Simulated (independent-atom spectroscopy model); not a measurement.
Calculated for a thin film: kinematic factor at the mean atomic weight, Rutherford cross section in the laboratory frame with L'Ecuyer screening, area = atoms × cross section. Energy loss, isotope splitting and nuclear resonances are left out, resolution is ideal, and atoms about as light as the ion give no peak. Conditions: 1.5 MeV ⁴He ions, scattering angle 160°.

Problem. Which composition gives this spectrum?

| energy (keV) | relative intensity |
| --- | --- |
| 758 | 32.3 |
| 922 | 70.3 |
| 1007 | 100.0 |

In this model the signal per atom, relative to the largest, is 0.323 for the peak at 758, 0.703 for the peak at 922, 1.00 for the peak at 1007.

A. K₂Na₃S
B. K₂Na₂S₃
C. KNaS
D. K₂Na₃S₂

Solution. C. Assignments: 758 Na, 922 S, 1007 K. Intensity over signal per atom gives Na 32.3/0.323 ≈ 100, S 70.3/0.703 ≈ 100, K 100.0/1.00 ≈ 100, in the ratio 1 : 1 : 1.
